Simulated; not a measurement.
**Nb$_{2}$O$_{5}$: generalised stacking fault**

Level of theory: DFT PBEsol, scalar-relativistic, plane waves, PAW. Cutoff 420 eV, Γ-centred 7×7×2 k-points, Gaussian smearing of 0.05 eV. No spin polarisation. Energies are free energies at this smearing, counted from the undisturbed cell; pressure is positive in compression.

The starting cell (relaxed at this level; it needn't be the usual structure):

```xyz
14
Lattice="0.0519 0.0000 -3.9580 0.0000 3.8204 0.0000 12.8682 0.0000 0.0204" Properties=species:S:1:pos:R:3 pbc="T T T"
Nb   10.0414    0.0000   -0.2310
Nb    3.6073    1.9102   -0.2412
Nb    0.9922    0.0000   -3.7096
Nb    7.4263    1.9102   -3.6994
O    10.0361    0.0000   -2.0156
O     3.6020    1.9102   -2.0258
O     0.9976    0.0000   -1.9250
O     7.4316    1.9102   -1.9148
O    11.9249    0.0000    0.0189
O     5.4909    1.9102    0.0087
O     7.9212    0.0000   -3.9307
O     1.4871    1.9102   -3.9408
O     3.1124    0.0000   -0.0099
O     9.5465    1.9102    0.0002
```

The cut lies on the cell's a–b face, a (1 0 0) plane (indices in the standard cell, whose axes needn't be the Cartesian ones shown) of area 15.12 Å², between layers 1.89 Å apart. Vector c is tilted by f times 1·a + 0·b (length 3.958 Å) with the atoms' Cartesian places fixed: one unrelaxed fault a cell.

```csv
f,γ (mJ/m²)
0.0000,0
0.1000,217
0.2000,891
0.3000,2053
0.4000,3245
0.5000,3850
0.6000,3555
0.7000,2438
0.8000,1151
0.9000,271
```

Problem. Predict the shear traction, the slope of γ along the slip (GPa) at each point.

Solution.
```tsv
f	shear traction, the slope of γ along the slip (GPa)
0.0000	0.0
0.1000	10.8
0.2000	23.7
0.3000	33.0
0.4000	24.3
0.5000	4.9
0.6000	-19.8
0.7000	-33.4
0.8000	-29.1
0.9000	-14.5
```

Cost: 10 runs of about 8.3 core-minutes in all, on Arm Neoverse V2 (shared hosts).